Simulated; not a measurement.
## BaAs2Pd2: relaxation of cell and atoms with BLYP+D3(BJ)

Crystal: BaAs2Pd2.

```
Ba Pd As
1.0
     4.37614    0.00000    0.00000
     0.00000    4.37614    0.00000
     0.00000    0.00000    5.78548
Ba Pd As
1 2 2
Direct
  0.00000 0.00000 0.00000
  0.00000 0.50000 0.50000
  0.50000 0.00000 0.50000
  0.50000 0.50000 0.27529
  0.50000 0.50000 0.72471
```

The cell is a database's computed one.

- Program: an electronic-structure code
- Task: relaxation of cell and atoms
- Functional: BLYP
- Dispersion: D3(BJ)
- Potentials or basis: built-in PAW
- Cutoff: 420 eV (not typed: the program's choice for these potentials)
- k mesh: 6 × 6 × 5
- Occupations: fermi-dirac, width 0.05 eV
- Spin: no spin polarisation

* Relaxed volume: 21.34 Å³/atom
* Relaxed cell: a = 4.360 Å, b = 4.360 Å, c = 5.615 Å, α = 90.00°, β = 90.00°, γ = 90.00°
* Space group after relaxing (to 0.05 Å): P4/mmm (No. 123)
* Energy gained by relaxing: 23.4 meV/atom
* Ionic steps: 5
* Pressure after relaxing: 0.0 GPa

Step by step:
```tsv
step	energy change (eV)	largest force (eV/Å)	volume (Å³)
1	0.0000	0.9933	110.80
2	-0.1105	0.2641	106.23
3	-0.1168	0.0118	107.38
4	-0.1178	0.0012	106.72
5	-0.1170	0.0012	106.72
```

Final structure:
```cif
data_structure
_symmetry_space_group_name_H-M 'P 1'
_symmetry_Int_Tables_number 1
_cell_length_a 4.3596
_cell_length_b 4.3596
_cell_length_c 5.6148
_cell_angle_alpha 90.000
_cell_angle_beta 90.000
_cell_angle_gamma 90.000
_cell_volume 106.72
loop_
_atom_site_label
_atom_site_type_symbol
_atom_site_fract_x
_atom_site_fract_y
_atom_site_fract_z
_atom_site_occupancy
Ba1 Ba 0.00000 0.00000 0.00000 1
Pd1 Pd 0.00000 0.50000 0.50000 1
Pd2 Pd 0.50000 0.00000 0.50000 1
As1 As 0.50000 0.50000 0.25234 1
As2 As 0.50000 0.50000 0.74766 1
```

It took 15 s on 2 threads of Intel(R) Xeon(R) Platinum 8488C (Sapphire Rapids), on a shared host, peak memory 0.53 GiB.

Caveat: the plane-wave basis is chosen anew once the cell has moved, so the energies of steps on either side of that aren't comparable; the PAW data sets come from PBE, with cores solved anew for the run's functional, which leaves a small shift of forces and pressure. Spin-orbit coupling is left out, which matters for the levels of Ba.
